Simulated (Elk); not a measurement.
## Momentum density of AgBr (Fm-3m)

```yaml
crystal:
  lattice:
    - [0.00000, 2.87015, 2.87015]
    - [2.87015, 0.00000, 2.87015]
    - [2.87015, 2.87015, 0.00000]
  atoms:
    - { symbol: Ag, position: [0.00000, 0.00000, 0.00000] }
    - { symbol: Br, position: [0.50000, 0.50000, 0.50000] }
```

Unless marked otherwise, the numbers come from LDA, all-electron APW+lo in Elk 11.2.3 with local patches, scalar-relativistic. k mesh 8×8×8, Fermi-Dirac smearing of 0.027 eV, RKmax 7.5. Cell and positions are as listed in the database, not relaxed.

The momentum density of the 36 electrons in bands (cores left out) is summed up to 8 bohr⁻¹ and integrated over planes: J(p) = ∬ ρ(p) d²p⊥, in electrons a cell per bohr⁻¹, impulse approximation, no correlation correction.

Task: What are the directional profiles (Cartesian directions)?

Result: 

| p (bohr⁻¹) | J[100] | J[110] | J[111] |
| --- | --- | --- | --- |
| 0.00 | 10.518 | 10.591 | 10.700 |
| 0.25 | 10.276 | 10.362 | 10.320 |
| 0.50 | 9.196 | 9.079 | 9.172 |
| 0.75 | 7.662 | 7.647 | 7.513 |
| 1.00 | 5.964 | 5.918 | 5.958 |
| 1.25 | 4.811 | 4.776 | 4.777 |
| 1.50 | 3.838 | 3.893 | 3.892 |
| 1.75 | 3.152 | 3.162 | 3.178 |
| 2.00 | 2.594 | 2.616 | 2.607 |
| 2.25 | 2.129 | 2.140 | 2.141 |
| 2.50 | 1.776 | 1.761 | 1.766 |
| 2.75 | 1.473 | 1.465 | 1.464 |
| 3.00 | 1.243 | 1.227 | 1.222 |
| 3.25 | 1.032 | 1.034 | 1.033 |
| 3.50 | 0.864 | 0.874 | 0.877 |
| 3.75 | 0.743 | 0.748 | 0.748 |
| 4.00 | 0.644 | 0.646 | 0.643 |

Task: How many electrons have |p| along the first direction under 4 bohr⁻¹, and how large is the anisotropy?

Result: Twice the area under J[100] is 31.17 (the cutoff trims the planes, and the coarse grid in p adds an error of a per cent or so) of 36; the rest lies at higher momentum, in the tails that orthogonality to the cores and any tightly bound shells give, or beyond the cutoff. Against J[100], the largest difference is J[111] − J[100] near p = 0.00, 0.183, or 1.7 % of J(0).

Caveats: the listed cell is idealised, measured hot or off later refinements; this read-out of Elk was held against a second program or published values on a few crystals only; momentum cutoff trims the tails of tight shells.

Cost: the Elk run behind this (2 atoms in its input, one SCF iteration) took 64 s (wall time) on one thread of Arm Neoverse V2. Command: `OMP_NUM_THREADS=1 elk`. The host was shared, so the time is rough.
